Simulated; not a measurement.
ZnCu:

```
CELL_PARAMETERS angstrom
2.94500 0.00000 0.00000
0.00000 2.94500 0.00000
0.00000 0.00000 2.94500
ATOMIC_POSITIONS crystal
Zn 0.50000 0.50000 0.50000
Cu 0.00000 0.00000 0.00000
```

Base run:

```yaml
Program: an electronic-structure code
Functional: r2SCAN
Potentials_or_basis: all-electron LAPW, scalar-relativistic
Cutoff: 295 eV
Density_cutoff: 1182 eV
Basis_error_allowed: 0.001 eV/atom
k_mesh: 9 × 9 × 9
Occupations: fermi-dirac, width 0.05 eV
Spin: no spin polarisation
```

Its results: pressure -3.2 GPa.

Question: The run is repeated on the same cell with these changes: functional from r2SCAN to RPBE; occupations from fermi-dirac, width 0.05 eV to gaussian, width 0.02 eV. What comes out?

Answer: Pressure 6.8 GPa.

Not every run made on this cell is shown here.

Run times: of two timed runs behind this (inputs of 2 atoms), the shorter needed 13 s of wall time and the longer 14 s, on one thread of Arm Neoverse V2 or Intel Xeon at 2.7 GHz. The hosts were shared, so the times are rough. The program was a development build.
